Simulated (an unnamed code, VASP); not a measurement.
# SnSe: VASP beside the unnamed code

INCAR

```
PREC = Accurate
ENCUT = 520
EDIFF = 1E-7
ISMEAR = -1
SIGMA = 0.05
LREAL = F
LASPH = T
NELM = 100
ALGO = Normal
ISIF = 2
LWAVE = F
LCHARG = F
GGA = PE
NBANDS = 17
```

File KPOINTS:

```
Automatic mesh
0
Gamma
  9 9 9
```

The input POSCAR:

```
SnSe
1.0
    0.0000000000      3.0104337128      3.0104337128
    3.0104337128      0.0000000000      3.0104337128
    3.0104337128      3.0104337128      0.0000000000
Sn Se
1 1
Direct
   -0.0900000000     -0.0900000000      0.0900000000
    0.5900000000      0.5900000000      0.4100000000
```

Input for the unnamed code:

```yaml
crystal:
  lattice:
    - [0.0, 3.0104337128, 3.0104337128]
    - [3.0104337128, 0.0, 3.0104337128]
    - [3.0104337128, 3.0104337128, 0.0]
  atoms:
    - { symbol: Sn, position: [-0.09, -0.09, 0.09] }
    - { symbol: Se, position: [0.59, 0.59, 0.41] }
kpoints:
  mp_grid: { grid: [9, 9, 9] }
scf:
  occupations: { method: fermi_dirac, width: 0.05 }
hamiltonian:
  xc: pbe
  pseudopotentials: { kind: all_electron, lapw: { basis_error: 0.001 } }
output:
  forces: true
  stress: true
  eigenvalues: true
  populations: true
```

Change from the starting cell: shortest bond scaled by 0.64, LAPW.

Alike in both runs: task single point; functional PBE; k mesh 9 × 9 × 9; occupations fermi-dirac, width 0.05 eV; no spin polarisation.

|  | VASP | unnamed code |
| --- | --- | --- |
| version | VASP 6.6.1 | unnamed code |
| potentials or method | VASP PAW PBE potentials, release 64 (Sn_d, Se) | all-electron LAPW, scalar-relativistic |
| plane-wave cutoff (eV) | 520 | see its input |

|  | VASP | unnamed code | unnamed code less VASP |
| --- | --- | --- | --- |
| pressure (GPa) | 42.2 | 42.1 | -0.03 |
| largest component of the traceless stress (GPa) | 73.84 | 73.86 | +0.019 |
| rms of the force components (eV/Å) | 11.698 | 11.703 | +0.0047 |

Atom by atom the forces differ by 0.005 eV/Å (rms over components). The unnamed code ran all-electron here, so the differences hold the error of VASP's frozen core and of both bases.

Caveats: so large a pressure means that the cell lies far from this level's equilibrium, or that cutoff or potentials fall short (VASP); forces of over 1 eV/Å show positions far from the minimum, so gaps and moduli don't describe the material at rest.

Run times:

|  | VASP | unnamed code |
| --- | --- | --- |
| wall time | not given | 122 s |
| run on | 1 core | 1 thread |
| processor | Intel Xeon Platinum 8488C (Sapphire Rapids) | Intel Xeon Platinum 8488C (Sapphire Rapids) |
| launch command | `mpirun -np 1 vasp_std > vasp.out` | `dft run input.yaml --threads 1 --pin off --max-ram 2048MiB --backend cpu --events-out ev --progress --plain --runs-dir out` |

Each run was timed once on a host shared with other jobs, which can slow it. A run may also have computed things that aren't shown. The unnamed code was a development build.
